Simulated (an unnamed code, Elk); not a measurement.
**Core levels against volume in GaP**

```
CELL_PARAMETERS angstrom
0.00000 2.72525 2.72525
2.72525 0.00000 2.72525
2.72525 2.72525 0.00000
ATOMIC_POSITIONS crystal
Ga 0.00000 0.00000 0.00000
P 0.75000 0.75000 0.75000
```

Atom numbers follow the list: Ga1, P2.

The cell is COD entry 9008846, as deposited and not checked against the literature; nothing was relaxed.

Computed with DFT, PBE, all-electron APW+lo, Dirac cores, scalar-relativistic bands (Elk 11.2.3 with local patches).

Settings: a Γ-centred 10×10×10 k mesh, Fermi–Dirac smearing of 0.0272 eV, R·Kmax = 8 on the mean sphere radius, lmax = 10, no spin polarisation; local orbitals for empty d or f shells were added to the species files; the unnamed code's LAPW agrees with Elk's plain run of this crystal within 0.15 eV in the gap (where the two part, Elk's levels and gaps are left out).

The cell is scaled evenly. Fractional coordinates are held (clamped ions).

Sphere radii are held at Ga 2.14, P 1.96 bohr; cores are solved by the Dirac equation on point nuclei.

Only quantities that a quadratic follows smoothly over the whole series are listed; rougher ones are left out.

```csv
ln(V/Vcell),Ga 3p3/2 below the valence top (eV),P 2p3/2 below the valence top (eV)
-0.0619,92.971,117.941
-0.0408,92.938,117.935
-0.0202,92.910,117.931
-0.0101,92.897,117.930
0.0000,92.885,117.929
0.0100,92.873,117.927
0.0198,92.862,117.927
0.0392,92.843,117.927
0.0583,92.827,117.928
```

Fit the series: how does the valence top move against each core level?

Least-squares fits y = p0 + p1 x + p2 x² to the rows give Ga 3p3/2 below the valence top (eV): p1 = -1.19, p2 = 3.4; P 2p3/2 below the valence top (eV): p1 = -0.102, p2 = 1.6. Were the core levels fixed on an absolute scale, p1 would be the deformation potential of the valence top; they shift too, and differently on each atom.

One run, at ln(V/Vcell) = -0.0613, is withheld. Predict its row.

The fits give 92.970, 117.941; the run gave 92.970, 117.941.

Wall times with 2 atoms in the input: unnamed code, 25 s, on one thread of Arm Neoverse N1 or Arm Neoverse V1 (where recorded). The times give a sense of scale. Some hosts were shared, and the unnamed code was a development build.
